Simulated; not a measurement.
The system is MgNi3C.

```
CELL_PARAMETERS angstrom
3.80890 0.00000 0.00000
0.00000 3.80890 0.00000
0.00000 0.00000 3.80890
ATOMIC_POSITIONS crystal
Ni 0.50000 0.50000 0.00000
Ni 0.50000 0.00000 0.50000
Ni 0.00000 0.50000 0.50000
Mg 0.00000 0.00000 0.00000
C 0.50000 0.50000 0.50000
```

```yaml
Program: an electronic-structure code
Task: relaxation of cell and atoms
Functional: RPBE
Potentials_or_basis: built-in PAW
Cutoff: "420 eV (not typed: the program's choice for these potentials)"
k_mesh: 7 × 7 × 7
Occupations: fermi-dirac, width 0.05 eV
Spin: collinear spin, ferromagnetic start
Starting_moments: "[1.0, 1.0, 1.0, 0.0, 0.0] μB"
```

At the start: volume 11.05 Å³/atom.

Problem. Where does the relaxation end?

Solution. It ends after 5 steps and the volume is 11.42 Å³/atom (+3.4 %); space group Pm-3m (No. 221, to 0.05 Å); moment 0.00 μB per cell.

Step by step:
```
step  energy change (eV)  largest force (eV/Å)  volume (Å³)
   1              0.0000                0.0000        55.26
   2             -0.0239                0.0000        56.18
   3             -0.0312                0.0000        57.08
   4             -0.0312                0.0000        57.12
   5             -0.0329                0.0000        57.12
```

Final structure:
```
Ni Mg C
1.0
     3.85131    0.00000    0.00000
     0.00000    3.85131    0.00000
     0.00000    0.00000    3.85131
Ni Mg C
3 1 1
Direct
  0.50000 0.50000 0.00000
  0.50000 0.00000 0.50000
  0.00000 0.50000 0.50000
  0.00000 0.00000 0.00000
  0.50000 0.50000 0.50000
```

Caveat: the plane-wave basis is chosen anew once the cell has moved, so the energies of steps on either side of that aren't comparable; the PAW data sets come from PBE, with cores solved anew for the run's functional, which leaves a small shift of forces and pressure; the starting moments weren't kept.

Cost: the RPBE cell relaxation behind this (5 atoms in its input) took 19 s of wall time on 2 threads of Intel Xeon Platinum 8488C (Sapphire Rapids), with a peak memory of 0.47 GiB. Command: `dft run input.yaml --threads 2 --pin off --max-ram 5632MiB --backend cpu --events-out ev --progress --plain --runs-dir out`. The host was shared with other jobs. The program was a development build.
